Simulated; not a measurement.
Runs of the program on CuO (Tenorite). Symmetry: C2/c, No. 15, monoclinic system. The conventional cell has a = 4.684 Å, b = 3.423 Å, c = 5.129 Å, α = 90.00°, β = 99.54°, γ = 90.00°. Cu (site symmetry -1) has 4 O at 1.95 to 1.96 Å as nearest neighbours. O (site symmetry 2) has 4 Cu at 1.95 to 1.96 Å as nearest neighbours.

```tsv
task	level	potentials or basis	cell	k mesh	cutoff (eV)	points for each segment of the path	gap on the mesh (eV)	pressure (GPa)	V0 of scaled cells (Å³/atom)	B0 (GPa)	largest force (eV/Å)
equation of state	r2SCAN+D4	built-in PAW	as given	10 × 10 × 5	500	-	-	-	9.98	192	-
single point	PBE	built-in PAW	as given	7 × 7 × 4	420	-	none	5.8	-	-	0.28
band structure	PBE	SPMS NC	as given	10 × 10 × 5	1034	14	none	(a)	-	-	0.26
equation of state	PBE+D3(BJ)	built-in PAW	as given	10 × 10 × 5	420	-	-	-	10.20	173	-
equation of state	PBE	built-in PAW polarizable	as given	10 × 10 × 5	420	-	-	-	(c)	162	-
equation of state	rPW86-PBE+rVV10	built-in PAW	as given	10 × 10 × 5	420	-	-	-	10.59	(b)	-
relaxation of cell and atoms	revPBE+D3(BJ)	built-in PAW	relaxed	10 × 10 × 5	420	-	none	0.0	-	-	-
phonons	PBEsol	built-in PAW	as given	8 × 8 × 5	420	-	none	-	-	-	-
```

Alike in all rows: no spin polarisation; smearing fermi-dirac 0.05 eV.

Question: Fill in the values left out.

Answer: (a) 6.1; (b) 163; (c) 10.47.

Caveats: the run has no spin polarisation; the cell was scaled at fixed shape and fractional positions, which overstates the stiffness of a crystal with free parameters, most of all of layers and chains (some runs); semilocal functionals often make such compounds metallic where correlation or magnetic order opens a gap, which also shifts bond lengths (some runs); the PAW data sets come from PBE, with cores solved anew for the run's functional, which leaves a small shift of forces and pressure (some runs); the PAW data sets were made with another functional, which shifts forces and pressure a little (some runs); the potentials were made for another functional, which shifts forces and pressure (some runs); the plane-wave basis is chosen anew once the cell has moved, so the energies of steps on either side of that aren't comparable (some runs).

A gap of «none» marks a metal or a gap under the smearing width.

Timing: 8 timed runs behind this took 2.1 s to 2.1 min of wall time each (median 38 s), on 2 threads of Intel Xeon Platinum 8259CL (Skylake/Cascade Lake). For example: PBE single point (4 atoms), 2.1 s; PBE band structure (4 atoms), 26 s; PBE equation of state (4 atoms), 34 s; PBEsol phonon run, 71 s; r2SCAN+D4 equation of state (4 atoms), 91 s; revPBE+D3(BJ) cell relaxation (4 atoms), 2.1 min. Launch command of the longest: `dft run input.yaml --threads 2 --pin off --max-ram 5120MiB --backend cpu --events-out ev --progress --plain --runs-dir out`. This isn't a like-for-like benchmark. The hosts were shared, so the times are rough. The program was a development build.
